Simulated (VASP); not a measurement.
Here is a VASP 6.6.1 calculation.

The input INCAR:

```
ALGO = Fast
EDIFF = 1E-6
EDIFFG = -0.02
ENCUT = 600
GGA = PE
IBRION = 2
ISIF = 3
ISMEAR = 0
LASPH = True
LCHARG = False
LREAL = False
LWAVE = False
NELM = 100
NSW = 70
PREC = Accurate
SIGMA = 0.1
```

KPOINTS

```
k-points
0
Gamma
  20 20 20
```

Contents of POSCAR:

```
TiB
1.0
    0.0000000000      2.4798362119      2.4798362119
    2.4798362119      0.0000000000      2.4798362119
    2.4798362119      2.4798362119      0.0000000000
Ti B
1 1
Direct
    0.7500000000      0.7500000000      0.7500000000
    0.0000000000      0.0000000000      0.0000000000
```

Potentials or basis: VASP PAW PBE potentials, release 64 (Ti_sv, B).

Run with:

```sh
$ cat potpaw_PBE.64/Ti_sv/POTCAR potpaw_PBE.64/B/POTCAR > POTCAR
$ mpirun -np 1 vasp_std > vasp.out
```

(1) What does it give for the band gap on the k mesh?

Answers

(1) none (metal or under the smearing width).

Caveat: the relaxation stopped at its first step, so nothing moved.

The PBE cell relaxation behind this (2 atoms in its input) needed 1.9 min of wall time on one MPI rank of AMD EPYC 9R45 (Zen 5). The host was shared, so the time is rough.
